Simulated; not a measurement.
# AgI: the gap against volume

AgI, P4/nmm, a = 4.391 Å, c = 6.240 Å. This isn't the usual stable structure of the compound. The program: PBE+D3(BJ), PAW, 420 eV, Γ-centred 6×6×6 mesh on 4 atoms, Gaussian smearing 0.02 eV; no spin polarisation. Shape and atoms are relaxed at each volume; x = ln(V/V0) with V0 = 30.077 Å³/atom. The gap is read at the mesh points alone.

```tsv
x	gap y (eV)
-0.1278	0.966
-0.0943	1.036
-0.0619	1.110
-0.0305	1.180
0.0000	1.250
0.0296	1.316
0.0583	1.383
0.0953	?
```

Fit a straight line to the other rows, give the volume deformation potential of the gap and its pressure coefficient, and predict the missing gap. B0 = 17.8 GPa.

Means x = -0.03237, y = 1.1773; Σ(Δx)² = 0.02693, ΣΔxΔy = 0.06051; the slope is their ratio. y = 1.250 + 2.247 x. The slope is the deformation potential a = dE_g/d ln V = 2.25 eV, and dE_g/dP = −a/B0 = -126 meV/GPa. At x = 0.0953 the fit asked for gives 1.464 eV. The run gave 1.468 eV, so the fit is 0.004 eV too low, a small miss on the scale of the series.

Spin-orbit coupling is left out, which matters for the bands of heavy elements. Semilocal functionals give gaps under the measured ones; changes of the gap mostly carry over better.

Cost: 8 runs of about 5.7 core-minutes in all, on Intel Xeon 6975P-C (Granite Rapids) (shared hosts).